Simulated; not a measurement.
The system is WS2 (Tungstenite).

```
W S
1.0
     3.18000    0.00000    0.00000
    -1.59000    2.75396    0.00000
     0.00000    0.00000   12.50000
W S
2 4
Direct
  0.66667 0.33333 0.75000
  0.33333 0.66667 0.25000
  0.66667 0.33333 0.37500
  0.33333 0.66667 0.87500
  0.66667 0.33333 0.12500
  0.33333 0.66667 0.62500
```

```yaml
Program: an electronic-structure code
Task: relaxation of cell and atoms
Functional: PBE
Potentials_or_basis: built-in PAW
Cutoff: "420 eV (not typed: the program's choice for these potentials)"
k_mesh: 10 × 10 × 3
Occupations: fermi-dirac, width 0.05 eV
Spin: no spin polarisation
Hubbard_terms: W d U = 5.3 eV
```

At the start: volume 18.24 Å³/atom.

Task: How do energy, volume and symmetry change on relaxing?

Result: It ends after 14 steps and the volume is 21.81 Å³/atom (+19.5 %); space group P6_3/mmc (No. 194, to 0.05 Å).

The path:
```csv
step,energy change (eV),largest force (eV/Å),volume (Å³)
1,0.0000,0.1596,109.47
2,-0.0452,0.1618,117.77
3,-0.0708,0.0101,119.24
4,-0.0750,0.0060,121.36
5,-0.0767,0.0092,123.20
6,-0.0769,0.0090,124.67
7,-0.0769,0.0012,124.72
8,-0.0827,0.0019,124.72
9,-0.0836,0.0020,126.18
10,-0.0842,0.0257,129.24
11,-0.0843,0.0018,129.68
12,-0.0842,0.0021,130.65
13,-0.0841,0.0005,130.87
14,-0.0852,0.0003,130.87
```

Final structure:
```xyz
6
Lattice="3.1951 0.0000 0.0000 -1.5976 2.7670 0.0000 0.0000 0.0000 14.8027" Properties=species:S:1:pos:R:3 pbc="T T T"
W     1.5976    0.9223   11.1020
W     0.0000    1.8447    3.7007
S     1.5976    0.9223    5.2707
S     0.0000    1.8447   12.6720
S     1.5976    0.9223    2.1307
S     0.0000    1.8447    9.5320
```

Caveat: the volume moved by over 15 %; the plane-wave basis is chosen anew once the cell has moved, so the energies of steps on either side of that aren't comparable; this functional lacks dispersion, which binds the layers, so the pressure and a relaxed spacing across them are unreliable, and here the layers came unbound; the volume moved by +20 % from the deposited cell, more than functionals usually miss.

Time and hardware: the PBE+U cell relaxation behind this (6 atoms in its input) took 47 s of wall time on 2 threads of Arm Neoverse V1, with a peak memory of 0.51 GiB. Command: `dft run input.yaml --threads 2 --pin off --max-ram 5120MiB --backend cpu --events-out ev --progress --plain --runs-dir out`. The host was shared, and the program was a development build.
